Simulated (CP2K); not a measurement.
Runs of CP2K 2026.2 on Sr3SnO. Symmetry: Pm-3m, No. 221, cubic system. Conventional cell: a = 5.120 Å, b = 5.120 Å, c = 5.120 Å, α = 90.00°, β = 90.00°, γ = 90.00°. Sn (site symmetry m-3m) is surrounded by 12 Sr at 3.62 Å. Around Sr (site symmetry 4/mmm) lie 2 O at 2.56 Å. O (site symmetry m-3m) is surrounded by 6 Sr at 2.56 Å. 

| level | potentials or basis | spin | smearing | EPS_DEFAULT | k points reduced by the point group | NGRIDS | points a segment of the path (NPOINTS) | bands added on the path | pressure (GPa) |
| --- | --- | --- | --- | --- | --- | --- | --- | --- | --- |
| LDA | GTH_POTENTIALS Sn GTH-PADE-q4, Sr GTH-PADE-q10, O GTH-PADE-q6; TZVP-MOLOPT-PBE-GTH basis | off | fermi-dirac 0.05 eV | 1.0E-9 | yes | 5 | 6 | 4 | (b) |
| PBE | POTENTIAL_UZH Sn GTH-PBE-q4, Sr GTH-PBE-q10, O GTH-PBE-q6; TZVP-MOLOPT-PBE-GTH basis | off | fermi-dirac 0.05 eV | 1.0E-10 | yes | 5 | 10 | 2 | 2.1 |
| r2SCAN | POTENTIAL_UZH Sn GTH-SCAN-q4, Sr GTH-SCAN-q10, O GTH-SCAN-q6; TZVP-MOLOPT-SCAN-GTH basis | off | fermi-dirac 0.05 eV | 1.0E-9 | yes | 4 | 6 | 2 | (a) |
| PBEsol | POTENTIAL_UZH Sn GTH-PBE-q4, Sr GTH-PBE-q10, O GTH-PBE-q6; TZVP-MOLOPT-PBE-GTH basis | off | fermi-dirac 0.01 eV | 1.0E-10 | yes | 5 | 6 | 2 | 0.3 |
| PBE | GTH_SOC_POTENTIALS Sn GTH-PBE-q4, Sr GTH-PBE-q10, O GTH-PBE-q6; TZVP-MOLOPT-PBE-GTH basis | SOC, no magnetisation | fermi-dirac 0.05 eV | 1.0E-9 | - | 4 | 6 | 4 | 2.0 |

Alike in all rows: task band structure; cell as given; k mesh 5 × 5 × 5.

Q: Fill in the values left out.

A: (a) 1.2; (b) -2.4.

Caveats: the basis of atomic orbitals isn't converged, which shifts pressures, moduli and gaps; the potentials were made for another functional, which shifts forces and pressure (some runs).

Wall time of the runs with 5 atoms in the input: LDA band structure, 13 s; PBEsol band structure, 17 s; PBE band structure, 17 s; PBE band structure with spin-orbit coupling, 27 s; r2SCAN band structure, 82 s. They ran on 2 MPI ranks of Arm Neoverse V2. Launch command: `OMP_NUM_THREADS=1 mpirun -n 2 cp2k.psmp -i sr3sno_bands.inp -o sr3sno_bands.out`. The times give a sense of scale, and aren't a controlled comparison. The hosts were shared with other jobs.
